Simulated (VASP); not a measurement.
# Relaxation of the cell: cutoff ENCUT (eV) in 8 materials

VASP 6.6.1, relaxation of the cell with PBE. Wanted: cell lengths a, b, c within 0.2 %; volume within 0.4 %.

Each entry is the loosest tested value from which on all tighter ones lie within half of the tolerance of the tightest run of that material's series.

| Material | Cell lengths a, b, c: cutoff ENCUT (eV) | Volume: cutoff ENCUT (eV) |
|---|---|---|
| ScAl₃ (P1) | 250 | 350 |
| Be (P-1) | 250 | 250 |
| As (P1) | 300 | 300 |
| CsBr (P1) | 300 | 400 |
| LiCl (P1) | 550 | 500 |
| CuAu (P1) | 550 | 450 |
| LiH (P1) | 700 | 800 |
| LiF (P1) | 800 | > 800 |

A ≤ means that even the loosest run tried was enough; a > means that the value before the tightest run was still off, so the need isn't settled.

Space groups are those of the cells as run; some cells were distorted on purpose.

Run times: 8 timed runs behind this (PBE relaxation; inputs of 2 to 4 atoms) needed 12 min to 2 h of wall time each (median 40 min), on 4 to 8 MPI ranks of various AMD EPYC and Intel Xeon processors. The hosts were shared, so the times are rough.
